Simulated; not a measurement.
# C: the effect of target pressure

The system is C.

```xyz
2
Lattice="2.1273 -1.2283 0.0000 2.1273 1.2283 0.0000 -1.3791 0.0000 3.5028" Properties=species:S:1:pos:R:3 pbc="T T T"
C    -0.6699    0.0000    3.5025
C     3.5455    0.0000    0.0003
```

This is a stacking variant of graphite.

Alike in all runs:

```yaml
Program: an electronic-structure code
Task: relaxation of cell and atoms
Functional: PBEsol
Potentials_or_basis: built-in PAW
Cutoff: "420 eV (not typed: the program's choice for these potentials)"
k_mesh: 13 × 13 × 8
Occupations: fermi-dirac, width 0.05 eV
Spin: no spin polarisation
```

Each run relaxes the cell or the atoms first.

| target pressure | relaxed volume (Å³/atom) | gap on the mesh (eV) |
| --- | --- | --- |
| 0 GPa | 9.56 | 1.06 |
| 2 GPa | 8.63 | 0.66 |
| 5 GPa | 8.11 | 0.35 |
| 10 GPa | 7.61 | 0.02 |
| 20 GPa | ? | ? |
| 30 GPa | 6.69 | 0.70 |

Question: What does the run with target pressure 20 GPa give?

Answer: Relaxed volume 7.05 Å³/atom; gap on the mesh 0.53 eV.

Worked out: A parabola through the other rows of the relaxed volume, of slope -0.0374 Å³/atom per GPa there, gives 6.58 Å³/atom, against the run's 7.05. A parabola through the other rows of the gap on the mesh, of slope 0.0359 eV per GPa there, gives -0.11 eV, against the run's 0.53.

Caveats: odd divisions of the mesh miss points on the zone boundary, where band edges often lie, so the gap on the mesh can be too wide; the plane-wave basis is chosen anew once the cell has moved, so the energies of steps on either side of that aren't comparable; this functional lacks dispersion, which binds the layers, so the pressure and a relaxed spacing across them are unreliable; the PAW data sets come from PBE, with cores solved anew for the run's functional, which leaves a small shift of forces and pressure; the volume moved by over 15 % (some runs).

A k mesh can miss the band edges.

Timing: 6 timed runs behind this (PBEsol cell relaxation; inputs of 2 atoms) took 16 to 22 s of wall time each (median 20 s), on 2 threads of Arm Neoverse V2. Launch command: `dft run input.yaml --threads 2 --pin off --max-ram 5632MiB --backend cpu --events-out ev --progress --plain --runs-dir out`. The hosts were shared, so the times are rough. The program was a development build.
